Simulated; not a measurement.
Squeezing RbCl

```yaml
crystal:
  lattice:
    - [0.00000, 3.27400, 3.27400]
    - [3.27400, 0.00000, 3.27400]
    - [3.27400, 3.27400, 0.00000]
  atoms:
    - { symbol: Rb, position: [0.00000, 0.00000, 0.00000] }
    - { symbol: Cl, position: [0.50000, 0.50000, 0.50000] }
```

The base volume is that of a database entry, so it needn't be at zero pressure; the structure needn't be the stable phase, at rest or compressed.

Its volume is scaled at fixed shape and fractional positions.

All numbers are r²SCAN results (scalar-relativistic) from the program, with a Γ-centred 8×8×8 k mesh, Fermi–Dirac smearing of 0.03 eV, no spin polarisation. Methods: LAPW: all electrons, basis error target 1 meV/atom; PAW: frozen-core files, cutoff 500 eV; crystal datasets: all electrons, by PAW datasets that the program makes for each cell.

Energies are extrapolated to zero smearing and count from the unscaled cell; pressure is positive in compression; gaps take the mesh and a band path. No temperature or zero-point motion is included.

The PAW files were made under PBE.

| V/V0 | V (Å³/atom) | P LAPW (GPa) | ΔE LAPW (eV/atom) | P PAW − LAPW (GPa) | ΔE PAW − LAPW (meV/atom) | gap (eV) |
| --- | --- | --- | --- | --- | --- | --- |
| 1.00 | 35.09 | 0.55 | 0.000 | 0.00 | 0.0 | 5.65 |
| 0.85 | 29.83 | 5.25 | 0.084 | 0.00 | 0.2 | 6.24 |
| 0.80 | 28.08 | 8.05 | ? | 0.01 | 0.2 | 6.32 |
| 0.55 | 19.30 | ? | 1.436 | 0.05 | 1.1 | 4.31 |

What belongs in the row "0.80", column "ΔE LAPW (eV/atom)"?

0.156.

Give the missing entry: row "0.55", column "P LAPW (GPa)".

50.5.

At the smallest volume, how far do crystal datasets lie from LAPW in pressure?

crystal datasets: 0.00 GPa, on a LAPW pressure of 50.5 GPa.

Run times: 9 timed runs behind this (inputs of 2 atoms) took 5.3 to 12 s of wall time each (median 8.3 s), on one thread of Arm Neoverse V1. Launch command: `dft run input.yaml --threads 1 --pin off --max-ram 2048MiB --backend cpu --events-out ev --progress --plain --runs-dir out`. The hosts were shared, so the times are rough. The program was a development build.
